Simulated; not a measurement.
**Bands of EuTe**

```xyz
2
Lattice="0.0000 3.2920 3.2920 3.2920 0.0000 3.2920 3.2920 3.2920 0.0000" Properties=species:S:1:pos:R:3 pbc="T T T"
Eu    0.0000    0.0000    0.0000
Te    3.2920    3.2920    3.2920
```

Atom numbers follow the list: Eu1, Te2.

The cell is COD entry 9008635, as deposited and not checked against the literature; nothing was relaxed.

Semilocal functionals without a Hubbard term describe localised f shells poorly; where the shell is localised, the real material differs.

The magnetic state is the one reached from the start moments; no search over orders was made, so it needn't be the ground state.

Spin–orbit coupling is left out, though it moves levels of the heavy atoms by tenths of an eV or more.

These are results of DFT, PBE, all-electron LAPW, scalar-relativistic, not measurements.

Numerical set-up: a Γ-centred 11×11×11 k mesh, Fermi–Dirac smearing of 0.05 eV, basis error target 0.5 meV/atom, spin-polarised from start moments Eu1 7 μB, ending with a cell moment of 7.00 μB.

Points in fractions of the reciprocal vectors of this cell: Γ (0, 0, 0), X (0.5, 0, 0.5), U (0.625, 0.25, 0.625), K (0.375, 0.375, 0.75), L (0.5, 0.5, 0.5), W (0.5, 0.25, 0.75). The path joins them by straight lines in the order Γ–X–U–K–Γ–L–W–X; legs that retrace an earlier one aren't tabulated. Energies are in eV from the Fermi level.

Question: List the spin-up levels at U between -14 and 1.5 eV.

Answer: -11.13, -3.57, -3.49, -2.74, -0.40, -0.36 (×2), -0.34 (×2), -0.31, -0.26, 0.77.

Question: List the spin-down levels at W between -14 and 1.5 eV.

Answer: -11.12, -3.22, -3.10 (×2).

Question: List the spin-down levels at K between -14 and 1.5 eV.

Answer: -11.13, -3.38, -3.29, -2.60, 1.14.

Question: What is the band gap?

Answer: None at this level of theory (metallic, semimetallic, or a small gap that the functional closes).

Timing: the run behind this (2 atoms in its input) needed 79 s of wall time on one thread (processor not recorded). Launch command: `dft run input.yaml --threads 1 --pin off --max-ram 3072MiB --backend cpu --events-out ev --progress --plain --runs-dir out`. The program was a development build.
